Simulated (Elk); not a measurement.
# Where the states of Dy lie

```
Dy
1.0
    -2.00038    2.00038    2.00038
     2.00038   -2.00038    2.00038
     2.00038    2.00038   -2.00038
Dy
1
Direct
  0.00000 0.00000 0.00000
```

Conventional cell: a = 4.001 Å, b = 4.001 Å, c = 4.001 Å, α = 90.00°, β = 90.00°, γ = 90.00°. Dy (atom 1) is surrounded by 8 Dy at 3.46 Å.

The cell is the one relaxed in the Materials Project (mp-10751), not relaxed further here; entries there can be hypothetical.

Semilocal functionals without a Hubbard term describe localised f shells poorly; where the shell is localised, the real material differs.

Runs of this kind can end on a higher state of the open shell or of the magnetic order, so this needn't be the ground state of the method.

No spin–orbit coupling, which matters for the heavy atoms here.

Computed with DFT, PBE, all-electron APW+lo, Dirac cores, scalar-relativistic bands (Elk 11.2.3 with local patches).

Sampling and basis: a Γ-centred 12×12×12 k mesh, Fermi–Dirac smearing of 0.0272 eV, R·Kmax = 8 on the mean sphere radius, lmax = 10, spin-polarised from start moments Dy up, ending with a cell moment of 4.43 μB; no run of a second program bears this one out, and levels, gaps and moments can depend on Elk's basis and start.

States per eV and cell, averaged over 0.4 eV, from -5.1 to 3.9 eV, with energies (bin centres) from the Fermi level; empty bins are left out. The partial columns, the largest 3 alone, are parts inside the muffin-tin spheres by angular momentum, or the part between the spheres (interstitial), summed over atoms of an element and both spins.

```csv
E (eV),spin-up,spin-down,Dy f,interstitial,Dy d
-5.0,0.01,0.00,0.00,0.01,0.00
-4.7,0.04,0.02,0.00,0.04,0.00
-4.3,0.06,0.04,0.00,0.07,0.00
-3.9,0.09,0.06,0.01,0.10,0.00
-3.5,4.28,0.09,4.12,0.18,0.01
-3.1,6.26,0.11,6.07,0.22,0.01
-2.7,3.10,0.14,2.89,0.25,0.03
-2.3,5.08,0.19,4.76,0.35,0.06
-2.0,0.43,0.31,0.05,0.43,0.12
-1.6,0.45,0.42,0.02,0.52,0.19
-1.2,0.58,0.56,0.04,0.65,0.32
-0.8,0.45,0.68,0.10,0.60,0.34
-0.4,0.27,3.21,2.69,0.47,0.26
0.0,0.64,4.44,4.06,0.58,0.37
0.4,1.20,2.39,1.79,0.94,0.74
0.7,1.18,6.57,5.42,1.21,0.95
1.1,0.80,4.12,3.11,0.89,0.80
1.5,0.49,1.33,0.61,0.53,0.62
1.9,0.29,0.57,0.10,0.30,0.44
2.3,0.16,0.36,0.04,0.18,0.28
2.7,0.32,0.17,0.03,0.18,0.26
3.1,0.49,0.23,0.03,0.26,0.40
3.4,0.64,0.42,0.04,0.36,0.62
3.8,0.73,0.54,0.04,0.40,0.79
```

Which of the resolved shells contributes most within 0.3 eV of the Fermi level?

Dy f, with 71 % of all states there; Dy d follows with 11 %.

Where is the centre of the filled Dy f states between -15 eV and the top of the filled states?

-2.32 eV from the Fermi level.

Timing: the Elk run behind this took 2.2 min of wall time on one thread (processor not recorded).
